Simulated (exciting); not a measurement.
**TiPd3: equation of state with PBEsol**

The system is TiPd3.

```
CELL_PARAMETERS angstrom
3.82000 0.00000 0.00000
0.00000 3.82000 0.00000
0.00000 0.00000 3.82000
ATOMIC_POSITIONS crystal
Pd 0.50000 0.50000 0.00000
Pd 0.50000 0.00000 0.50000
Pd 0.00000 0.50000 0.50000
Ti 0.00000 0.00000 0.00000
```

- Program: exciting sodium
- Task: equation of state
- Functional: PBEsol
- Potentials or basis: all-electron LAPW+lo, shipped species files, valence relativity iora*
- rgkmax: 9
- k mesh: 7 × 7 × 7
- Occupations: fermi-dirac, width 0.05 eV
- Spin: no spin polarisation

```json
{
 "Equilibrium volume": "14.49 Å³/atom",
 "Bulk modulus": "208 GPa",
 "Pressure derivative of the bulk modulus": "5.0 (rough: it moves with the points fitted)"
}
```

Energy against volume, from the lowest point:
| volume (Å³/atom) | energy (meV/atom) |
| --- | --- |
| 13.100 | 105.49 |
| 13.378 | 64.64 |
| 13.657 | 34.80 |
| 13.936 | 14.82 |
| 14.214 | 3.69 |
| 14.493 | 0.00 |
| 14.772 | 3.65 |

Zero-point motion and thermal expansion aren't in these numbers.
